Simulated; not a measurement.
**YB2: properties at the relaxed cell**

An exercise on one series of results from a longer session: the logs are not shown, and one member is left open.

Computed with an electronic-structure code (DFT PBE, scalar-relativistic, plane waves, PAW, unless a step's input says otherwise).

1 further run of the same task is left out (set aside as unsound or not needed).

## The structure to begin with

It takes space group P6/mmm (No. 191, hexagonal). The conventional cell has a = 3.295 Å, b = 3.295 Å, c = 3.860 Å, α = 90.00°, β = 90.00°, γ = 120.00°. Y (site symmetry 6/mmm) has 12 B at 2.71 Å as nearest neighbours. B (site symmetry -6m2) has 3 B at 1.90 Å and 6 Y at 2.71 Å as nearest neighbours.

Coordinates:

```cif
data_structure
_symmetry_space_group_name_H-M 'P 1'
_symmetry_Int_Tables_number 1
_cell_length_a 3.2947
_cell_length_b 3.2947
_cell_length_c 3.8602
_cell_angle_alpha 90.000
_cell_angle_beta 90.000
_cell_angle_gamma 120.000
_cell_volume 36.29
loop_
_atom_site_label
_atom_site_type_symbol
_atom_site_fract_x
_atom_site_fract_y
_atom_site_fract_z
_atom_site_occupancy
Y1 Y 0.00000 0.00000 0.00000 1
B1 B 0.33333 0.66667 0.50000 1
B2 B 0.66667 0.33333 0.50000 1
```

This cell was relaxed beforehand with the same method: volume 12.10 Å³/atom, gap on the mesh none (metal).

Set-up of the first run:

The input, input.yaml:

```yaml
crystal:
  lattice:
    - [3.2946643309, 0.0, 0.0]
    - [-1.6473321655, 2.8532630075, 0.0]
    - [0.0, 0.0, 3.8601744868]
  atoms:
    - { symbol: "Y", position: [0.0, 0.0, 0.0] }
    - { symbol: B, position: [0.3333333333, 0.6666666667, 0.5] }
    - { symbol: B, position: [0.6666666667, 0.3333333333, 0.5] }
basis:
  ecutwfc: 420
kpoints:
  mp_grid: { grid: [15, 15, 12] }
  band_path:
    path:
      - [[0.0, 0.0, 0.0], [0.5, 0.0, 0.0], [0.33333333, 0.33333333, 0.0], [0.0, 0.0, 0.0], [0.0, 0.0, 0.5], [0.5, 0.0, 0.5], [0.33333333, 0.33333333, 0.5], [0.0, 0.0, 0.5]]
      - [[0.5, 0.0, 0.5], [0.5, 0.0, 0.0]]
      - [[0.33333333, 0.33333333, 0.5], [0.33333333, 0.33333333, 0.0]]
    npoints: 14
hamiltonian:
  xc: pbe
scf:
  occupations: { method: gaussian, width: 0.1 }
  n_extra_bands: 7
output:
  forces: true
  stress: true
  eigenvalues: true
  populations: true
  dos: { projected: true, de: 0.02, nscf_kmesh: { grid: [23, 23, 18] } }
  bader: true
  write_density: true
  write_potential: true
  elf: true
  volumetric_format: npy
```

Run with:

```sh
$ dft run input.yaml --threads 1 --pin off --max-ram 2560MiB --backend cpu --events-out ev --progress --plain --runs-dir out
```

Among the steps run: Electronic structure at the relaxed geometry; The cell as listed, for comparison; The cell scaled to 0.97 of its volume; Volume × 1.03; Point at V/V0 = 0.94; Volume × 1.06; Point at V/V0 = 0.91; The cell scaled to 1.10 of its volume; The cell scaled to 0.88 of its volume.

One table of the session follows, with a row left open; its other results are not shown here.

It belongs to the step «Equation of state». 

| volume (Å³/atom) | energy above the lowest point (meV/atom) | pressure (GPa) |
| --- | --- | --- |
| 10.644 | 109.3 | 26.55 |
| 11.007 | ? | ? |
| 11.370 | 24.6 | 11.44 |
| 11.733 | 5.8 | 5.30 |
| 12.096 | 0.0 | 0.00 |
| 12.459 | 5.4 | -4.59 |
| 12.822 | 20.4 | -8.56 |
| 13.306 | 53.2 | -13.01 |

**Question.** Estimate the row for volume (Å³/atom) = 11.007.

Worked estimate for «energy above the lowest point (meV/atom)». A straight line through the neighbours (10.644, 109.3) and (11.370, 24.6) gives 109.3 + (24.6 − 109.3) × (11.007 − 10.644) / (11.370 − 10.644) = 67.0; a parabola fitted to 3 rows on both sides gives 59.1.

As computed: energy above the lowest point (meV/atom): 58.3; pressure (GPa): 18.52. In «energy above the lowest point (meV/atom)» the line misses by +8.7 and the parabola by +0.8.

Wall time of the runs with 3 atoms in the input, where recorded: PBE fixed-volume relaxation (7 runs), 10 to 21 s each; PBE single point (2 runs), 5.7 to 33 s each; PBE cell relaxation, 25 s. They ran on one thread of Arm Neoverse V1. This isn't a like-for-like benchmark. The hosts were shared, so the times are rough. The program was a development build.
